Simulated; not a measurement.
## GaN with Ge replacing Ga, one structure, two calculations

Cell: a supercell of GaN (wurtzite type, P6_3mc) built from a COD entry, with the ions relaxed around the defect (PBE).

Space group P3m1 (No. 156); a = 6.3600, c = 10.3320 Å, γ = 120.00°.

```csv
site,Wyckoff,site symmetry,x,y,z
Ge,1a,3m.,0.0000,0.0000,0.9996
Ga2,1a,3m.,0.0000,0.0000,0.4991
Ga3,3d,.m.,0.9954,0.4977,0.0015
Ga4,3d,.m.,0.0001,0.5000,0.4994
Ga9,3d,.m.,0.1681,0.8319,0.2504
Ga10,3d,.m.,0.1663,0.8337,0.7467
Ga15,1c,3m.,0.6667,0.3333,0.2519
Ga16,1c,3m.,0.6667,0.3333,0.7480
N17,1a,3m.,0.0000,0.0000,0.1818
N18,1a,3m.,0.0000,0.0000,0.6879
N19,3d,.m.,0.9994,0.4997,0.1880
N20,3d,.m.,0.0007,0.5004,0.6890
N25,3d,.m.,0.1663,0.8337,0.4374
N26,3d,.m.,0.1626,0.8374,0.9395
N31,1c,3m.,0.6667,0.3333,0.4393
N32,1c,3m.,0.6667,0.3333,0.9370
```

One atom of each set is listed.

First run. Computed with an electronic-structure code: DFT, PBE, plane waves and PAW, scalar-relativistic, 420 eV cutoff, Γ-centred 4×4×2 k-points, Fermi–Dirac smearing 0.01 eV, cell charge +1.

```tsv
site	V_zz (10²¹ V/m²)	η
Ge	-0.76	0.00
Ga2	0.88	0.00
Ga3	-3.52	0.26
Ga4	1.04	0.41
Ga9	3.04	0.14
Ga10	4.33	0.02
Ga15	-0.93	0.00
Ga16	1.57	0.00
N17	2.67	0.00
N19	0.24	0.53
N20	-0.19	0.04
N25	0.47	0.18
N26	2.65	0.21
N31	0.19	0.00
```

Second run. The same atoms and settings, except that the functional is r2SCAN and the cutoff is 500 eV.

Question: Given the first result, estimate the second.

Answer: 

```tsv
site	V_zz	η	change of V_zz
Ge	-0.72	0.00	+0.04
Ga2	0.91	0.00	+0.03
Ga3	-3.55	0.26	-0.03
Ga4	1.08	0.39	+0.04
Ga9	3.08	0.14	+0.04
Ga10	4.45	0.01	+0.12
Ga15	-0.94	0.00	-0.01
Ga16	1.64	0.00	+0.07
N17	2.79	0.00	+0.12
N19	0.25	0.51	+0.01
N20	-0.20	0.20	-0.01
N25	0.49	0.17	+0.02
N26	2.77	0.20	+0.12
N31	0.20	0.00	+0.01
```

The largest change of V_zz is on N26, from 2.65 to 2.77. In per cent, |V_zz| changes by -5 on Ge, +1 to +4 on Ga, +4 to +5 on N (all sites that start above 0.5). Where |V_zz| stays above 0.1, η moves most on N20, from 0.04 to 0.20. The table leaves out 2 of the 16 sites, with |V_zz| up to 0.34; their tensors move by 0.02 at most along any direction. The statements above cover all sites.

The defect repeats with the cell of 32 atoms, so it feels its images: sites between two images don't show the values beside a lone defect, and zeros or small values of η there can come from the images' arrangement. Ga and N carry a gradient in the pure host already, so the values there aren't the defect's effect alone. The relaxation keeps the site symmetry 3m of the start, so the impurity can move only along its axis; a start off the site could end lower. A uniform background compensates the cell's charge.
For the first run: The cell keeps the host's lattice, where the PBE pressure is 8 GPa (in a charged cell this depends on the convention for the mean potential).

Run times: of two timed runs behind this (inputs of 32 atoms), the shorter took 2.8 min of wall time and the longer 4 min, on one thread of AMD EPYC 7R43 (Zen 3). Launch command: `dft run input.yaml --threads 1 --pin off --max-ram 3072MiB --backend cpu --events-out ev --progress --plain --runs-dir out`. The machines were shared, and the program was a development build.
